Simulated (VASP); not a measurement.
# K2PtI6 (P4/mnc) in VASP: single point with PBE

Aim: the single point of K2PtI6 with PBE.

All numbers are computed with VASP 6.6.1; they aren't measurements. Logs are shortened: lines on timing, memory, paths and dates and some standing lists are left out, and cuts for length are marked.

**1. Starting point**

Symmetry: P4/mnc, No. 128, tetragonal system. The conventional cell has a = 7.645 Å, b = 7.645 Å, c = 11.978 Å, α = 90.00°, β = 90.00°, γ = 90.00°. Around K (site symmetry 222) lie 8 I at 3.69 to 3.83 Å. Around Pt (site symmetry 4/m) lie 6 I at 2.69 to 2.70 Å. I (site symmetry m) is surrounded by 1 Pt at 2.70 Å. I (site symmetry 4) is surrounded by 1 Pt at 2.69 Å.

The cell comes from a database or a generator and needn't be the stable form of this composition.

**2. Single point, PBE**

The input, INCAR:

```
PREC = Accurate
ENCUT = 520
EDIFF = 1E-7
ISMEAR = 0
SIGMA = 0.1
LREAL = Auto
LASPH = T
NELM = 100
ALGO = Fast
ISIF = 2
LWAVE = F
LCHARG = T
GGA = PE
LELF = T
LVHAR = T
NBANDS = 85
```

The input, KPOINTS:

```
regular mesh
0
Gamma
  2 2 2
```

The input, POSCAR:

```
K2PtI6
1.0
    7.6445169400      0.0000000000      0.0000000000
    0.0000000000      7.6445169400      0.0000000000
    0.0000000000      0.0000000000     11.9775953300
K Pt I
4 2 12
Direct
    0.5000000000      0.0000000000      0.7500000000
    0.0000000000      0.5000000000      0.7500000000
    0.5000000000      0.0000000000      0.2500000000
    0.0000000000      0.5000000000      0.2500000000
    0.5000000000      0.5000000000      0.5000000000
    0.0000000000      0.0000000000      0.0000000000
    0.7042604700      0.1939435000      0.0000000000
    0.6939435000      0.2042604800      0.5000000000
    0.3060565000      0.7957395300      0.5000000000
    0.2957395300      0.8060565000      0.0000000000
    0.7957395300      0.6939435000      0.5000000000
    0.2042604800      0.3060565000      0.5000000000
    0.0000000000      0.0000000000      0.2249786100
    0.5000000000      0.5000000000      0.2750214000
    0.0000000000      0.0000000000      0.7750213700
    0.5000000000      0.5000000000      0.7249786300
    0.8060565000      0.7042604700      0.0000000000
    0.1939435000      0.2957395300      0.0000000000
```

Potentials or basis: VASP PAW PBE potentials, release 64 (K_sv, Pt, I).

On the command line:

```sh
> cat potpaw_PBE.64/K_sv/POTCAR potpaw_PBE.64/Pt/POTCAR potpaw_PBE.64/I/POTCAR > POTCAR
> mpirun -np 1 vasp_std > vasp.out
```

OUTCAR:

```text
PREC = Accurate
   ENCUT = 520
   EDIFF = 1E-7
   ISMEAR = 0
   LREAL = Auto
   LASPH = T
   NELM = 100
   ISIF = 2
   GGA = PE

 ion  position               nearest neighbor table
   1  0.500  0.000  0.750-   7 3.69   9 3.69  10 3.69   8 3.69
   2  0.000  0.500  0.750-  11 3.69  17 3.69  18 3.69  12 3.69
   3  0.500  0.000  0.250-   7 3.69   9 3.69  10 3.69   8 3.69
   4  0.000  0.500  0.250-  11 3.69  17 3.69  18 3.69  12 3.69
   5  0.500  0.500  0.500-  14 2.69  16 2.69   8 2.70  12 2.70  11 2.70   9 2.70
   6  0.000  0.000  0.000-  13 2.69  15 2.69   7 2.70  10 2.70  17 2.70  18 2.70
   7  0.704  0.194  0.000-   6 2.70   3 3.69   1 3.69
   8  0.694  0.204  0.500-   5 2.70   3 3.69   1 3.69
   9  0.306  0.796  0.500-   5 2.70   3 3.69   1 3.69
  10  0.296  0.806  0.000-   6 2.70   3 3.69   1 3.69
  11  0.796  0.694  0.500-   5 2.70   4 3.69   2 3.69
  12  0.204  0.306  0.500-   5 2.70   4 3.69   2 3.69
  13  0.000  0.000  0.225-   6 2.69
  14  0.500  0.500  0.275-   5 2.69
  15  0.000  0.000  0.775-   6 2.69
  16  0.500  0.500  0.725-   5 2.69
  17  0.806  0.704  0.000-   6 2.70   4 3.69   2 3.69
  18  0.194  0.296  0.000-   6 2.70   4 3.69   2 3.69

  LATTYP: Found a simple tetragonal cell.
 ALAT       =     7.6445169400
 C/A-ratio  =     1.5668217396

  Lattice vectors:

 A1 = (   7.6445169400,   0.0000000000,   0.0000000000)
 A2 = (   0.0000000000,   7.6445169400,   0.0000000000)
 A3 = (   0.0000000000,   0.0000000000,  11.9775953300)

Analysis of symmetry for initial positions (statically):
=====================================================================
 Subroutine PRICEL returns:
 Original cell was already a primitive cell.

 Routine SETGRP: Setting up the symmetry group for a
 simple tetragonal supercell.

 Subroutine GETGRP returns: Found 16 space group operations
 (whereof  8 operations were pure point group operations)
 out of a pool of 16 trial point group operations.

The static configuration has the point symmetry C_4h.
 The point group associated with its full space group is D_4h.

Analysis of symmetry for dynamics (positions and initial velocities):
=====================================================================
 Subroutine PRICEL returns:
 Original cell was already a primitive cell.

 Routine SETGRP: Setting up the symmetry group for a
 simple tetragonal supercell.

 Subroutine GETGRP returns: Found 16 space group operations
 (whereof  8 operations were pure point group operations)
 out of a pool of 16 trial point group operations.

The dynamic configuration has the point symmetry C_4h.
[... 122 lines left out ...]
   TEBEG  =    0.0;   TEEND  =   0.0 temperature during run
   PSTRESS=    0.0 pullay stress
   NELECT =     140.0000    total number of electrons
   NUPDOWN=      -1.0000    fix difference up-down
   EMIN   =  10.00;   EMAX   =-10.00  energy-range for DOS
   EFERMI =   0.00;   METHOD = LEGACY
   ISMEAR =     0;   SIGMA  =   0.10  broadening in eV -4-tet -1-fermi 0-gaus
   EFERMI_NEDOS =   21; number of points for ismear=-14 and -15
   IALGO  =     68    algorithm
   IMIX   =      4    mixing-type and parameters
     AMIX     =   0.40;   BMIX     =  1.00
     AMIX_MAG =   1.60;   BMIX_MAG =  1.00
  volume/ion in A,a.u.               =      38.89       262.42
  Fermi-wavevector in a.u.,A,eV,Ry     =   0.957402  1.809227 12.471349  0.916618
  Thomas-Fermi vector in A             =   2.086417
   LORBIT       =      0    0 simple, 1 ext, 2 COOP (PROOUT), +10 PAW based schemes
   GGA     = PE    functional components
   LHFCALC =     F    Hartree Fock is set to
   AEXX    =    0.0000 exact exchange contribution
   IVDW    =     0    specifies the selected vdW correction
   LEPSILON=     F    determine dielectric tensor
   LRPA    =     F    only Hartree local field effects (RPA)
 non-spin polarized calculation
 RMM-DIIS sequential band-by-band and
 Gauss-broadening in eV      SIGMA  =   0.10
  energy-cutoff  :      520.00
  volume of cell :      699.95
 maximum number of plane-waves:     18880
 NGX is ok and might be reduce to    60
   NGX = 29   NGY = 29   NGZ = 45

 number of electron     140.0000002 magnetization

 Free energy of the ion-electron system (eV)
  ---------------------------------------------------
  ext. energy  EPLUGINS =         0.00000000
  ---------------------------------------------------
  free energy    TOTEN  =       -48.33136938 eV

  energy without entropy =      -48.33136938  energy(sigma->0) =      -48.33136938

 E-fermi :   2.4100     XC(G=0):  -8.0133

 val. band max:        1.9660412856   @ k =   0.0000   0.0000   0.0000
 cond. band min:       2.8585321389   @ k =   0.5000   0.5000   0.0000
 fundamental gap:      0.8924908533
 Fermi energy:         2.4100453703

 k-point     1 :       0.0000    0.0000    0.0000
  band No.  band energies     occupation
      1     -27.3453      2.00000
      2     -27.3453      2.00000
      3     -27.3450      2.00000
      4     -27.3449      2.00000
      5     -10.9016      2.00000
      6     -10.8530      2.00000
[... 499 lines left out ...]
     81       7.9934      0.00000
     82       7.9941      0.00000
 [bands above 82 left out]

------------------------ aborting loop because EDIFF is reached ----------------------------------------

  FORCE on cell =-STRESS in cart. coord.  units (eV):
  Direction    XX          YY          ZZ          XY          YZ          ZX
  --------------------------------------------------------------------------------------
  -------------------------------------------------------------------------------------
  Total        2.4687718      2.4687718      2.5449226      0.0000000      0.0000000     -0.0000000
  in kB        5.6509543      5.6509543      5.8252614      0.0000000      0.0000000     -0.0000000
  external PRESSURE =       5.7090567 kB  Pullay stress =       0.0000000 kB

 VOLUME and BASIS-vectors are now :
 -----------------------------------------------------------------------------
  energy-cutoff  :      520.00
  volume of cell :      699.95
      direct lattice vectors                 reciprocal lattice vectors
     7.644516940  0.000000000  0.000000000     0.130812713  0.000000000  0.000000000
     0.000000000  7.644516940  0.000000000     0.000000000  0.130812713  0.000000000
     0.000000000  0.000000000 11.977595330     0.000000000  0.000000000  0.083489212

 POSITION                                       TOTAL-FORCE (eV/Angst)
 -----------------------------------------------------------------------------------
      3.82226      0.00000      8.98320         0.000000      0.000000      0.000000
      0.00000      3.82226      8.98320         0.000000      0.000000      0.000000
      3.82226      0.00000      2.99440         0.000000      0.000000      0.000000
      0.00000      3.82226      2.99440         0.000000      0.000000      0.000000
      3.82226      3.82226      5.98880         0.000000      0.000000      0.000000
      0.00000      0.00000      0.00000         0.000000      0.000000      0.000000
[... 10 lines left out ...]
      6.16191      5.38373      0.00000        -0.071229     -0.094051      0.000000
      1.48260      2.26079      0.00000         0.071229      0.094051      0.000000
 -----------------------------------------------------------------------------------
    total drift:                               -0.000039     -0.000031     -0.000052

  FREE ENERGIE OF THE ION-ELECTRON SYSTEM (eV)
  ---------------------------------------------------
  free  energy   TOTEN  =       -48.3313693782 eV

  energy  without entropy=      -48.3313693781  energy(sigma->0) =      -48.33136938
```

stdout:

```text
POSCAR found type information on POSCAR K PtI
[... 38 lines left out ...]
 num prob  num prob  num prob  num prob  num prob  num prob  num prob  num prob  num prob  num prob  num prob  num prob  num prob  num prob  num prob  num prob  num prob  num prob  num prob  num prob  num prob  num prob  num prob  num prob  num prob WARNING in EDDRMM: call to ZHEGV failed, returncode =   6  3     55
 num prob  num prob  num prob  num prob  num prob  num prob  num prob  num prob  num prob  num prob  num prob  num prob  num prob  num prob  num prob  num prob  num prob  num prob  num prob  num prob  num prob  num prob  num prob  num prob  num prob  num prob  num prob  num prob  num prob  num prob  num prob  num prob  num prob  num prob  num prob  num prob  num prob  num prob  num prob  num prob  num prob  num prob  num prob  num prob  num prob  num prob  num prob  num prob RMM:  23    -0.483313693782E+02   -0.52161E-07   -0.62628E-07  1020   0.238E-03
```

It took 14 min on 1 thread of Intel Xeon Platinum 8488C (Sapphire Rapids), shared host; peak memory 0.79 GiB.

What came out:

```
Free energy            : -48.3314 eV
Pressure               : 0.6 GPa
Largest force          : 0.118 eV/Å
Band gap on the k mesh : 0.89 eV, indirect (least direct gap 0.91 eV)
```

Forces in eV/Å, atoms in the order of the input:
```
K    0.000  0.000  0.000
K    0.000  0.000  0.000
K    0.000  0.000  0.000
K    0.000  0.000  0.000
Pt   0.000  0.000  0.000
Pt   0.000  0.000  0.000
I   -0.094  0.071  0.000
I    0.071 -0.094  0.000
I   -0.071  0.094  0.000
I    0.094 -0.071  0.000
I    0.094  0.071  0.000
I   -0.094 -0.071  0.000
I    0.000  0.000  0.096
I    0.000  0.000 -0.096
I    0.000  0.000 -0.096
I    0.000  0.000  0.096
I   -0.071 -0.094  0.000
I    0.071  0.094  0.000
```

Caveat: spin-orbit coupling is left out, which moves the levels of the heavy elements.
